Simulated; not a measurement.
Crystal: HBr.

```xyz
2
Lattice="3.3538 0.0000 0.0000 1.6769 4.0388 0.0000 1.6769 0.0000 4.2544" Properties=species:S:1:pos:R:3 pbc="T T T"
Br    5.0400    4.0278    4.2065
H     1.7244    0.0051    4.2396
```

The cell comes from a database or a generator and needn't be the stable form of this composition.

```yaml
Program: an electronic-structure code
Task: relaxation of cell and atoms
Functional: PBE
Potentials_or_basis: built-in PAW
Cutoff: "420 eV (not typed: the program's choice for these potentials)"
k_mesh: 9 × 7 × 6
Occupations: fermi-dirac, width 0.05 eV
Spin: no spin polarisation
```

At the start: volume 28.81 Å³/atom.

**Question.** Where does the relaxation end?

**Answer.** It ends after 26 steps and the volume is 32.83 Å³/atom (+14.0 %); space group P1 (No. 1, to 0.05 Å).

Step by step:
```csv
step,energy change (eV),largest force (eV/Å),volume (Å³)
1,0.0000,0.6817,57.63
2,-0.0407,1.0874,58.25
3,-0.3260,0.4461,55.72
4,-0.4818,0.2713,57.53
5,-0.5053,0.1146,58.70
6,-0.5227,0.1136,60.64
7,-0.5311,0.0606,62.78
8,-0.5376,0.0335,64.66
9,-0.5391,0.0871,65.02
10,-0.5400,0.0674,65.15
11,-0.5404,0.0084,64.78
12,-0.5405,0.0101,64.43
13,-0.5406,0.0082,64.14
14,-0.5407,0.0024,63.81
15,-0.5409,0.0093,63.30
16,-0.5472,0.0152,63.30
17,-0.5480,0.0086,64.31
18,-0.5491,0.0099,66.07
19,-0.5495,0.0030,66.56
20,-0.5500,0.0075,66.50
21,-0.5512,0.0088,66.50
22,-0.5518,0.0006,66.10
23,-0.5520,0.0007,65.84
24,-0.5521,0.0024,65.69
25,-0.5523,0.0017,65.67
26,-0.5522,0.0023,65.67
```

Final structure:
```
Br H
1.0
     4.22744    0.29429    0.27840
     2.46812    4.16156    0.33108
     2.46688    0.34926    4.06334
Br H
1 1
Direct
  0.49591 0.91795 0.90663
  0.02912 0.08058 0.07865
```

Caveat: the plane-wave basis is chosen anew once the cell has moved, so the energies of steps on either side of that aren't comparable.

The PBE cell relaxation behind this (2 atoms in its input) needed 2.8 min of wall time on 2 threads of Arm Neoverse V1, with a peak memory of 0.47 GiB. The command was `dft run input.yaml --threads 2 --pin off --max-ram 5632MiB --backend cpu --events-out ev --progress --plain --runs-dir out`. The host was shared, and the program was a development build.
